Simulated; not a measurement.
**K₃Ba: pressure against volume**

K₃Ba, I4/mmm, a = 6.454 Å, c = 13.854 Å. The structure is a Materials Project entry; whether it is the stable form wasn't checked. The program: PBE, PAW, 420 eV, Γ-centred 10×10×10 mesh on 4 atoms, Gaussian smearing 0.10 eV; no spin polarisation. Shape and atoms are relaxed at each volume; pressure is positive in compression.

| V (Å³/atom) | P (GPa) |
| --- | --- |
| 63.481 | ? |
| 65.645 | 0.49 |
| 67.809 | 0.30 |
| 69.973 | 0.14 |
| 72.137 | -0.01 |
| 74.301 | -0.13 |
| 76.465 | -0.24 |
| 79.351 | -0.37 |

Take V0 = 72.137 Å³/atom, count pressures from its P0 = -0.01 GPa, fit the third-order Birch–Murnaghan form to the other rows, and predict the missing pressure.

With the Eulerian strain f = ½[(V0/V)^(2/3) − 1] and y = (P − P0)/[3f(1 + 2f)^(5/2)], the form is the line y = B0 + 1.5 B0 (B0′ − 4) f. Rows (f, y): 0.03244, 4.39; 0.02106, 4.43; 0.01026, 4.63; -0.00976, 4.31; -0.01905, 4.43; -0.03078, 4.57. Means f = 0.0006950, y = 4.4600; Σ(Δf)² = 0.003004, ΣΔfΔy = -0.002509; the slope is their ratio. y = 4.461 − 0.8352 f GPa, so B0 = 4.5 GPa and B0′ = 4 + 2 × (-0.8352)/(3 × 4.461) = 3.88. At V = 63.481, f = 0.04448, y = 4.424 and P = 0.72 GPa. The run gave 0.71 GPa, so the fit is 0.01 GPa too high, a small miss on the scale of the series.

Wall time of the runs with 4 atoms in the input, where recorded: PBE fixed-volume relaxation (7 runs), 61 to 79 s each; PBE cell relaxation, 3.5 min. They ran on one thread (processor not recorded). The times give a sense of scale, and aren't a controlled comparison. The program was a development build.
